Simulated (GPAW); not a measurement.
The system is Se.

```
CELL_PARAMETERS angstrom
4.36620 0.00000 0.00000
-2.18310 3.78124 0.00000
0.00000 0.00000 4.95360
ATOMIC_POSITIONS crystal
Se 0.77460 0.77460 0.00000
Se 0.00000 0.22540 0.66667
Se 0.22540 0.00000 0.33333
```

- Program: GPAW 26.7.0
- Task: relaxation of cell and atoms
- Functional: r2SCAN
- Potentials or basis: GPAW PAW data sets (gpaw-data 1.2.1)
- Cutoff: 600 eV
- Basis: pw
- k mesh: 5 × 5 × 4
- Occupations: fermi-dirac, width 0.05 eV
- Spin: no spin polarisation

At the start: pressure 1.3 GPa; volume 27.26 Å³/atom.

Q: How do energy, volume and symmetry change on relaxing?

A: Over 13 steps the energy falls by 5.1 meV/atom and the volume is 29.04 Å³/atom (+6.5 %); space group P3_121 (No. 152, to 0.05 Å).

Step by step:
```
step  energy change (eV)  largest force (eV/Å)  pressure (GPa)  volume (Å³)
   1              0.0000                0.0571            1.28        81.78
   2             -0.0022                0.0114            1.03        82.04
   3             -0.0065                0.1284            0.19        83.05
   4             -0.0074                0.1376            0.06        83.35
   5             -0.0108                0.1047           -0.20        84.56
   6             -0.0119                0.0430           -0.10        84.95
   7             -0.0121                0.0009            0.04        84.96
   8             -0.0123                0.0131            0.11        84.93
   9             -0.0126                0.0344            0.22        84.95
  10             -0.0133                0.0546            0.33        85.17
  11             -0.0142                0.0613            0.36        85.79
  12             -0.0151                0.0385            0.23        86.61
  13             -0.0154                0.0096            0.06        87.13
```

Final structure:
```yaml
crystal:
  lattice:
    - [4.49123, -0.00001, 0.00000]
    - [-2.24562, 3.88951, 0.00000]
    - [0.00000, 0.00000, 4.98755]
  atoms:
    - { symbol: Se, position: [0.78208, 0.78208, 0.00000] }
    - { symbol: Se, position: [0.00000, 0.21792, 0.66667] }
    - { symbol: Se, position: [0.21792, 0.00000, 0.33333] }
```

Caveat: the real-space grid changes only in steps as the cell moves; the PAW data sets were made with another functional, which shifts forces and pressure a little.

The r2SCAN cell relaxation behind this (3 atoms in its input) took 26 min on one thread of Arm Neoverse V2. The host was shared, so the time is rough.
